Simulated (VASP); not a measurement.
A run of VASP 6.6.1:

Contents of INCAR:

```
SYSTEM = CrB4
PREC     = Accurate       ! precision mode
ENCUT    = 520            ! plane-wave cutoff, eV
EDIFF    = 1E-7           ! SCF threshold, eV
ISMEAR   = -1             ! smearing method
SIGMA    = 0.05           ! smearing width, eV
LREAL    = .FALSE.        ! projectors in reciprocal space
LASPH    = .TRUE.         ! aspherical terms in the spheres
NELM     = 100            ! most SCF steps
ALGO     = Normal         ! electronic algorithm
ISIF     = 2              ! what is computed and relaxed
LWAVE    = .FALSE.        ! write WAVECAR
LCHARG   = .TRUE.         ! write CHGCAR
ISPIN    = 2              ! spin polarisation
MAGMOM   = 3 0 0 0 0      ! initial moments
LORBIT   = 11             ! projections on sites
LMAXMIX  = 4              ! l up to which the mixer works
GGA      = PE             ! functional
LELF     = .TRUE.         ! ELF
LVHAR    = .TRUE.       
NBANDS   = 24             ! bands
```

The input KPOINTS:

```
Automatic mesh
0
G
  11 11 11
  0 0 0
```

The input POSCAR:

```
CrB4
1.0
   -1.4358500000      2.3741000000      2.7428000000
    1.4358500000     -2.3741000000      2.7428000000
    1.4358500000      2.3741000000     -2.7428000000
Cr B
1 4
Direct
    0.0018610000     -0.0030960000      0.0065880000
    0.5330730000      0.3350470000      0.1877800000
    0.4614110000      0.6740730000      0.8263320000
    0.8359570000      0.6590950000      0.1809240000
    0.1539880000      0.3408620000      0.7934350000
```

Potentials or basis: VASP PAW PBE potentials, release 64 (Cr_pv, B).

Run with:

```bash
$ cat potpaw_PBE.64/Cr_pv/POTCAR potpaw_PBE.64/B/POTCAR > POTCAR
$ mpirun -np 1 vasp_std > vasp.out
```

Hardware: 1 thread of AMD EPYC 9R45 96-Core Processor (Zen 5), on a shared host.

Q: Estimate the wall time of this run.

A: Wall time 17 min on 1 thread of AMD EPYC 9R45 96-Core Processor (Zen 5) (shared host), peak memory 0.83 GiB. Counts: scf iterations 17, k points 666.
